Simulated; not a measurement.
# Response of YTl to small distortions

```
Y Tl
1.0
     3.75100    0.00000    0.00000
     0.00000    3.75100    0.00000
     0.00000    0.00000    3.75100
Y Tl
1 1
Cartesian
  1.8755 1.8755 1.8755
  0.0000 0.0000 0.0000
```

Atoms are numbered in the order listed.

The cell is COD entry 1527195, as deposited and not checked against the literature; nothing was relaxed.

No spin–orbit coupling, which matters for the heavy atoms here.

All numbers below come from DFT, PBE, all-electron PAW with datasets made for the crystal, scalar-relativistic.

The runs use a Γ-centred 11×11×11 k mesh, Fermi–Dirac smearing of 0.08 eV, cutoff 240 eV (chosen by the program for this cell), no spin polarisation.

The unchanged cell is at 2.41 GPa.

In a metal, stresses and small energies carry noise from the k mesh.

x, y and z are the Cartesian axes of the cell as listed; fractional coordinates follow a strain, and an engineering shear is twice the off-diagonal strain component.

Question: One change gave: energy change under 1 meV/atom; stress change (xx, yy, zz, yz, xz, xy) 0.01, 0.01, 0.01, 0.00, 0.00, -0.39 GPa, compression positive. Which change was it?
A. atom 1 (Y) moved by (0.0500, 0.0000, 0.0000) Å
B. z strained by +1 % at fixed volume
C. xy engineering shear strain of +1 %

Answer: C. For z strained by +1 % at fixed volume: energy change under 1 meV/atom; stress change (xx, yy, zz, yz, xz, xy) 0.07, 0.07, -0.13, 0.00, 0.00, 0.00 GPa, compression positive. For atom 1 (Y) moved by (0.0500, 0.0000, 0.0000) Å: energy change +2 meV/atom; stress change (xx, yy, zz, yz, xz, xy) 0.01, 0.04, 0.04, 0.00, 0.00, 0.00 GPa, compression positive; change of the force on Y1 (-0.126, 0.000, 0.000) eV/Å.

Question: What force constant does this one finite step give for Y1 along its displacement (all its periodic images move with it)?

Answer: k = −ΔF·u/|u|² = 2.52 eV/Å², so the force pulls the atom back.

Time and hardware: 4 timed runs behind this (inputs of 2 atoms) took 10 to 20 s of wall time each, on one thread (processor not recorded). The program was a development build.
